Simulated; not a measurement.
PbS: energy above lowest point and pressure against volume scale

Free energy against uniform scaling of the volume at fixed shape and fractions; periodic cell, basis, potentials, k mesh and filling as listed. The results are calculated, by an electronic-structure code.

The cell before it is scaled or strained (space group Cmcm, No. 63):
```
PbS
1.0
      2.0800    -5.9913     0.0000
      2.0800     5.9913     0.0000
      0.0000     0.0000     4.2793
Pb S
2 2
Direct
  0.86944 0.13056 0.75000
  0.13056 0.86944 0.25000
  0.64520 0.35480 0.75000
  0.35480 0.64520 0.25000
```

Settings of every row: functional r2SCAN; dispersion none; potentials PAW; wave cutoff 557.83 eV; density cutoff 2231.3 eV; k mesh 6x6x6; k shift 0x0x0; occupations fixed; smearing width 0 eV; spin none.

Limits: no spin-orbit coupling, which can matter with elements this heavy; the cell comes from a prototype or a list of computed structures and needn't be the stable phase.

```csv
row,volume scale,V (Å³/atom),energy above lowest point (meV/atom),pressure (GPa)
1,0.92,24.531,33.9,5.55
2,0.9467,25.243,14.1,3.41
3,0.9733,25.952,?,?
4,1,26.664,0,-0.06
5,1.0267,27.376,3.4,-1.45
6,1.0533,28.085,12.6,-2.66
7,1.08,28.797,26.8,-3.71
```

Question: what energy above lowest point and pressure should row 3 give?

Worked fit of energy above lowest point. Take u = (V_r/V)^(2/3) − 1 with V_r = 27.02 Å³ an atom, which is twice the finite (Eulerian) strain; such expansions in the strain, on which the Birch-Murnaghan equation of state is built, carry the rest volume and the bulk modulus. The shown rows have u = 0.06655, 0.0464, 0.00888, -0.00869, -0.02544, -0.04157. Least squares give energy above lowest point = 0.93 − 197.5 × u + 10295 × u² + 1769 × u³ meV/atom; a parabola predicts inner rows, each left out in turn, worse (root mean square 0.087 against 0.027 meV/atom). All shown rows lie on it to the printed digit. Its lowest point lies at u = 0.0096, or V = 26.64 Å³ an atom, and the curvature there gives the bulk modulus at fixed shape and fractions, B = (4/9)(1 + u)² E″(u)/V = 56.4 GPa. Letting shape and atoms relax would as a rule lower it, by much in layered, chain or molecular crystals. The withheld row has u = 0.02725, so the fit gives 0.93 − 197.5 × (0.02725) + 10295 × (0.02725)² + 1769 × (0.02725)³ = 3.2 meV/atom.

The calculation gave 3.2 meV/atom. The fit meets it to the printed digit.

Worked fit of pressure. Take u = (V_r/V)^(2/3) − 1 with V_r = 27.02 Å³ an atom, which is twice the finite (Eulerian) strain; such expansions in the strain, on which the Birch-Murnaghan equation of state is built, carry the rest volume and the bulk modulus. The shown rows have u = 0.06655, 0.0464, 0.00888, -0.00869, -0.02544, -0.04157. Least squares give pressure = −0.782 + 79.84 × u + 229 × u² GPa; a straight line predicts inner rows, each left out in turn, worse (root mean square 0.26 against 0.0096 GPa). The rows lie off it by 0.00, -0.01, -0.01, 0.01, 0.00, 0.00. The pressure vanishes at u = 0.0095, or V = 26.64 Å³ an atom, and there the bulk modulus at fixed shape and fractions is B = −V dP/dV = (2/3)(1 + u) dP/du = 56.7 GPa. Letting shape and atoms relax would as a rule lower it, by much in layered, chain or molecular crystals. The withheld row has u = 0.02725, so the fit gives −0.782 + 79.84 × (0.02725) + 229 × (0.02725)² = 1.56 GPa.

The calculation gave 1.55 GPa. The fit lies 0.01 GPa (0.11 % of the column's range) above it, one unit of the last digit.

Cost: 7 timed runs behind this (inputs of 4 atoms) took 15 to 18 s of wall time each (median 16 s), on one thread of Arm Neoverse V2. The hosts were shared with other jobs. The program was a development build.
